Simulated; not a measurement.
# LiPb: moving Li off its site

LiPb, Pm-3m, a = 3.522 Å (as given, not relaxed at this level: -0.3 GPa). The structure is a COD entry; whether it is the stable form wasn't checked. The program: PBEsol, PAW, 420 eV, Γ-centred 14×14×14 mesh on 2 atoms, Gaussian smearing 0.15 eV; no spin polarisation.

```
CELL_PARAMETERS angstrom
3.52200 0.00000 0.00000
0.00000 3.52200 0.00000
0.00000 0.00000 3.52200
ATOMIC_POSITIONS crystal
Li 0.50000 0.50000 0.50000
Pb 0.00000 0.00000 0.00000
```

Atom 1 (Li) moves by x along the unit vector (0.707, -0.707, 0.000), with its periodic images; all else is held. y is the free energy of the cell over the start, F the force along the path summed over the moved atoms. Symmetry makes y even in x.

```tsv
x (Å)	y (meV)	F (eV/Å)
-0.200	?	?
-0.100	7.98	0.16
0.000	0.00	0.00
0.025	0.50	-0.04
0.050	1.99	-0.08
0.075	4.48	-0.12
0.125	12.50	-0.20
0.150	18.05	-0.24
0.175	24.64	-0.29
```

Question: Fit y = c2 x² + c4 x⁴ to the energies of the other rows, give the force constant, and predict energy and force of the missing row.

Answer: Least squares on the rows shown. y = 795.10 x² + 310.66 x⁴. The force constant is 2 c2 = 1.59 eV/Å² (for all images moving together, not for a lone atom). With two atoms in a cubic cell this is the optical mode at Γ (in a metal it hangs on mesh and smearing): ω = 521.5 √(2 c2/μ) = 254 cm⁻¹ for μ = 6.72 u. The force −dy/dx at the missing row is 0.33 eV/Å (computed 0.33). At x = -0.200 the fit asked for gives 32.30 meV. The run gave 32.31 meV, so the fit is 0.01 meV too low, a small miss on the scale of the series.

Spin–orbit coupling is left out, which can shift energies with elements as heavy as these.

Cost: 9 of the runs behind this (PBEsol single point; inputs of 2 atoms) took 3.7 to 35 s of wall time each (median 25 s), on one thread of Arm Neoverse V1. Launch command: `dft run input.yaml --threads 1 --pin off --max-ram 2560MiB --backend cpu --events-out ev --progress --plain --runs-dir out`. The hosts were shared with other jobs. The program was a development build.
